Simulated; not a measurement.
Cl: the effect of functional

The system is Cl.

```
CELL_PARAMETERS angstrom
3.14500 -2.25000 0.00000
3.14500 2.25000 0.00000
0.00000 0.00000 8.21000
ATOMIC_POSITIONS crystal
Cl 0.37000 0.63000 0.40000
Cl 0.13000 0.87000 0.90000
Cl 0.63000 0.37000 0.60000
Cl 0.87000 0.13000 0.10000
```

Alike in all runs:

| Quantity | Value |
| --- | --- |
| Program | unnamed code |
| Task | band structure |
| Potentials or basis | all-electron LAPW, scalar-relativistic |
| Basis error allowed | 0.002 eV/atom |
| k mesh | 7 × 7 × 4 |
| Occupations | fermi-dirac, width 0.05 eV |
| Spin | no spin polarisation |

Q: One run gave: gap on the mesh 2.34 eV; pressure -2.4 GPa; largest force 0.19 eV/Å. Which functional did it use?
A. PBEsol
B. r2SCAN
C. LDA

A: C.

| functional | cutoff | gap on the mesh (eV) | pressure (GPa) | largest force (eV/Å) |
| --- | --- | --- | --- | --- |
| PBEsol | 282 eV (chosen from the basis error) | 2.44 | -0.9 | 0.17 |
| LDA | 283 eV (chosen from the basis error) | 2.34 | -2.4 | 0.19 |
| r2SCAN | 282 eV (chosen from the basis error) | 2.88 | -0.7 | 0.20 |

Runs at the PBE level aren't shown here.

Wall times with 4 atoms in the input: LDA band structure, 23 s; PBEsol band structure, 24 s; r2SCAN band structure, 28 s. They ran on 2 threads of Arm Neoverse V2. The times give a sense of scale, and aren't a controlled comparison. The hosts were shared, so the times are rough. The program was a development build.
